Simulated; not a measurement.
All numbers below come from DFT PBE, scalar-relativistic, plane waves, PAW.

Settings: cutoff 420 eV, Γ-centred mesh 8×8×8 on the computed 4-atom cell, Gaussian smearing of 0.10 eV; no spin polarisation.

```
CELL_PARAMETERS angstrom
5.04986 0.00000 0.00000
0.00000 5.04986 0.00000
0.00000 0.00000 5.04986
ATOMIC_POSITIONS crystal
Ca 0.00000 0.50000 0.50000
Ca 0.54456 0.50000 0.00000
Ca 0.50000 0.00000 0.50000
Pb 0.00000 0.00000 0.00000
```

(1) Is this geometry at equilibrium? Which atom feels the largest force?

(2) Give all forces and the stress.

Spin–orbit coupling is left out, which can shift energies with elements as heavy as these.

## Answers

(1) It isn't. Atom 2 (Ca) feels (-0.51, 0.00, 0.00) eV/Å, 0.506 eV/Å in size.

(2)
```csv
atom,Fx,Fy,Fz
Ca1,0.439,0.000,0.000
Ca2,-0.506,0.000,0.000
Ca3,-0.061,0.000,0.000
Pb4,0.127,0.000,0.000
```
Stress (GPa, compression positive):
```
0.66 0.00 0.00
0.00 0.56 0.00
0.00 0.00 0.56
```

The PBE single point behind this (4 atoms in its input) needed 40 s on one thread (processor not recorded). The program was a development build.
